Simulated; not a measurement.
TaF3:

```
Ta F
1.0
     3.90120    0.00000    0.00000
     0.00000    3.90120    0.00000
     0.00000    0.00000    3.90120
Ta F
1 3
Direct
  0.00000 0.00000 0.00000
  0.00000 0.00000 0.50000
  0.00000 0.50000 0.00000
  0.50000 0.00000 0.00000
```

| Item | Value |
| --- | --- |
| Program | unnamed code |
| Task | relaxation of cell and atoms |
| Functional | HSE06 |
| Potentials or basis | built-in PAW |
| Cutoff | 420 eV (not typed: the program's choice for these potentials) |
| k mesh | 4 × 4 × 4 |
| Occupations | fermi-dirac, width 0.05 eV |
| Spin | no spin polarisation |

At the start: volume 14.84 Å³/atom.

Where does the relaxation end?

It ends after 8 steps and the volume is 17.08 Å³/atom (+15.1 %); space group Pm-3m (No. 221, to 0.05 Å).

The path:
| step | energy change (eV) | largest force (eV/Å) | volume (Å³) |
| --- | --- | --- | --- |
| 1 | 0.0000 | 0.0000 | 59.37 |
| 2 | -0.4926 | 0.0000 | 66.64 |
| 3 | -0.4964 | 0.0000 | 67.39 |
| 4 | -0.4963 | 0.0000 | 67.54 |
| 5 | -0.5406 | 0.0000 | 67.54 |
| 6 | -0.5428 | 0.0000 | 68.23 |
| 7 | -0.5427 | 0.0000 | 68.34 |
| 8 | -0.5443 | 0.0000 | 68.34 |

Final structure:
```
CELL_PARAMETERS angstrom
4.08839 0.00000 0.00000
0.00000 4.08839 0.00000
0.00000 0.00000 4.08839
ATOMIC_POSITIONS crystal
Ta 0.00000 0.00000 0.00000
F 0.00000 0.00000 0.50000
F 0.00000 0.50000 0.00000
F 0.50000 0.00000 0.00000
```

Caveat: the k mesh is coarse (spacing up to 0.40 Å⁻¹), so the values aren't converged, least of all with exact exchange; the volume moved by over 15 %; the plane-wave basis is chosen anew once the cell has moved, so the energies of steps on either side of that aren't comparable; the PAW data sets come from PBE, with cores solved anew for the run's functional, which leaves a small shift of forces and pressure.

Time and hardware: the HSE06 cell relaxation behind this (4 atoms in its input) took 60 s (wall time) on one NVIDIA H100 GPU, with 2 threads of AMD EPYC 7R13 (Zen 3). The host was shared, and the program was a development build.
